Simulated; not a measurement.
Band structure of LuNiC2

```
CELL_PARAMETERS angstrom
3.44770 0.00000 0.00000
0.00000 2.22836 2.95700
0.00000 -2.22836 2.95700
ATOMIC_POSITIONS crystal
Lu 0.00000 0.99823 0.99823
Ni 0.50000 0.38891 0.38891
C 0.50000 0.85307 0.54479
C 0.50000 0.54479 0.85307
```

Atoms are numbered in the order listed.

Structure from Materials Project entry mp-1001603 (possibly hypothetical), not relaxed further.

Spin polarisation is left out, and whether a magnetic state lies lower isn't shown here.

Spin–orbit coupling is left out, though it moves levels of the heavy atoms by tenths of an eV or more.

Level of theory: DFT, PBE, all-electron LAPW, scalar-relativistic.

Numerical set-up: a Γ-centred 10×9×9 k mesh, Fermi–Dirac smearing of 0.05 eV, basis error target 1 meV/atom, no spin polarisation.

Points in fractions of the reciprocal vectors of this cell: Γ (0, 0, 0), Y (0, 0.5, 0.5), C0 (0, 0.608, 0.392), Σ0 (0, 0.392, -0.392), Z (0.5, 0, 0), A0 (0.5, 0.392, -0.392), E0 (0.5, 0.608, 0.392), T (0.5, 0.5, 0.5). The path joins them by straight lines in the order Γ–Y–C0–Σ0–Γ–Z–A0–E0–T; legs that retrace an earlier one aren't tabulated. Energies are in eV from the Fermi level.

Problem. Metal or insulator at this level of theory?

Solution. No gap opens: metallic or semimetallic.

Problem. Tabulate bands 34 to 39, counted from the lowest band of the run, along the path.

Solution. 
```
k (1/Å)  point  band 34  band 35  band 36  band 37  band 38  band 39
   0.00      Γ    -2.43    -2.25    -1.40     0.32     0.51     2.10
   0.27           -2.51    -2.36    -1.75     0.57     0.61     1.95
   0.53           -3.09    -2.40    -2.00     1.16     1.35     1.70
   0.80           -3.42    -2.45    -1.47     1.56     1.91     2.25
   1.06      Y    -3.39    -2.39    -1.19     1.51     2.01     2.71
   1.14           -3.37    -2.40    -1.19     1.45     2.01     2.70
   1.21           -3.34    -2.46    -1.18     1.28     2.01     2.66
   1.29           -3.28    -2.54    -1.17     1.05     2.01     2.62
   1.37     C0    -3.19    -2.65    -1.16     0.80     2.02     2.56
   1.70           -2.90    -2.36    -1.61     0.82     1.13     2.26
   2.03           -2.72    -2.10    -1.75     0.19     1.47     2.57
   2.36           -2.90    -2.36    -1.61     0.82     1.13     2.26
   2.70     Σ0    -3.19    -2.65    -1.16     0.80     2.02     2.56
   2.97           -2.86    -2.45    -1.26     0.29     1.99     2.17
   3.25           -2.67    -1.87    -1.85     1.02     1.20     1.96
   3.53           -2.67    -2.35    -1.59     0.54     1.20     1.94
   3.80      Γ    -2.43    -2.25    -1.40     0.32     0.51     2.10
   4.03           -2.50    -2.40    -1.30     0.16     0.87     1.60
   4.26           -2.64    -2.41    -1.06    -0.13     0.65     1.66
   4.49           -2.78    -2.02    -0.82    -0.57     0.15     2.01
   4.71      Z    -2.84    -1.86    -0.82    -0.71     0.06     2.05
   4.99           -2.83    -1.88    -1.15    -0.77     0.73     2.84
   5.27           -2.67    -1.94    -1.29    -1.07     1.81     3.86
   5.54           -2.38    -2.32    -1.65    -0.92     2.26     2.80
   5.82     A0    -2.60    -1.91    -1.75    -0.73     1.53     3.72
   6.15           -2.33    -2.29    -1.70    -1.00     2.16     2.92
   6.48           -2.92    -1.91    -1.53    -1.16     2.53     2.90
   6.82           -2.33    -2.29    -1.70    -1.00     2.16     2.92
   7.15     E0    -2.60    -1.91    -1.75    -0.73     1.53     3.72
   7.23           -2.51    -1.83    -1.75    -0.78     1.55     3.95
   7.30           -2.44    -1.77    -1.75    -0.85     1.60     4.14
   7.38           -2.40    -1.75    -1.73    -0.90     1.65     4.27
   7.45      T    -2.38    -1.75    -1.72    -0.92     1.67     4.32
```

Run time: the run behind this (4 atoms in its input) took 6.2 min of wall time on one thread (processor not recorded). The command was `dft run input.yaml --threads 1 --pin off --max-ram 3072MiB --backend cpu --events-out ev --progress --plain --runs-dir out`. The program was a development build.
